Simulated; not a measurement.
## TlI: how the free axis answers a strain

TlI, Cmcm, a = 4.544 Å, b = 12.434 Å, c = 4.921 Å. The structure is a COD entry; whether it is the stable form wasn't checked. The program: LDA, PAW, 420 eV, Γ-centred 6×4×6 mesh on 8 atoms, Gaussian smearing 0.02 eV; no spin polarisation. Series: uniaxial strain along c, with a, b and atoms relaxed; x is the strain in per cent. y is the change of a in per cent of 4.544 Å.

```tsv
x (%)	y (%)
-2.0	?
-1.0	0.68
0.0	0.00
1.0	-0.71
2.0	-1.40
```

Q: Fit y = c1 x + c2 x² to the other rows, say what c1 measures, and predict the missing y.

A: Least squares on the rows shown. y = −0.6905 x − 0.005909 x². So −c1 = 0.691 is Poisson's ratio for this pair of axes, over the isotropic limit of 0.5, which a direction in an anisotropic crystal may pass. Along b the same runs (not shown) give 0.11. At x = -2.0 the fit asked for gives 1.36 %. The run gave 1.36 %, the same to the digits shown. The form still works here, 33 % of the fitted range beyond its end.

Spin–orbit coupling is left out, which can shift energies with elements as heavy as these.

Timing: 9 of the runs behind this (inputs of 8 atoms) took 41 s to 4.1 min of wall time each (median 3.1 min), on one thread of Arm Neoverse V2. Among them: LDA single point, 41 s; LDA cell relaxation (4 runs), 3.2 to 4.1 min each. Each time covers all that its run computed. The hosts were shared, so the times are rough. The program was a development build.
